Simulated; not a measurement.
Crystal: CsI.

```
CELL_PARAMETERS angstrom
4.56670 0.00000 0.00000
0.00000 4.56670 0.00000
0.00000 0.00000 4.56670
ATOMIC_POSITIONS crystal
Cs 0.00000 0.00000 0.00000
I 0.50000 0.50000 0.50000
```

```yaml
Program: an electronic-structure code
Task: relaxation of cell and atoms
Functional: PBEsol
Dispersion: D3(BJ)
Potentials_or_basis: all-electron LAPW, scalar-relativistic
Basis_error_allowed: 0.001 eV/atom
k_mesh: 6 × 6 × 6
Occupations: fermi-dirac, width 0.05 eV
Spin: no spin polarisation
```

At the start: volume 47.62 Å³/atom.

Task: How do energy, volume and symmetry change on relaxing?

Result: Over 5 steps the energy falls by 25.3 meV/atom and the volume is 42.43 Å³/atom (-10.9 %); space group Pm-3m (No. 221, to 0.05 Å).

Step by step:
| step | energy change (eV) | largest force (eV/Å) | volume (Å³) |
| --- | --- | --- | --- |
| 1 | 0.0000 | 0.0000 | 95.24 |
| 2 | -0.0275 | 0.0000 | 91.58 |
| 3 | -0.0480 | 0.0000 | 82.83 |
| 4 | -0.0505 | 0.0000 | 84.85 |
| 5 | -0.0505 | 0.0000 | 84.85 |

Final structure:
```xyz
2
Lattice="4.3943 0.0000 0.0000 0.0000 4.3943 0.0000 0.0000 0.0000 4.3943" Properties=species:S:1:pos:R:3 pbc="T T T"
Cs    0.0000    0.0000    0.0000
I     2.1971    2.1971    2.1971
```

Caveat: the volume moved by -11 % from the deposited cell, more than functionals usually miss.

Timing: the PBEsol+D3(BJ) cell relaxation behind this (2 atoms in its input) took 17 s (wall time) on one thread of Arm Neoverse V1, with a peak memory of 0.26 GiB. Command: `dft run input.yaml --threads 1 --pin off --max-ram 3072MiB --backend cpu --events-out ev --progress --plain --runs-dir out`. The host was shared, and the program was a development build.
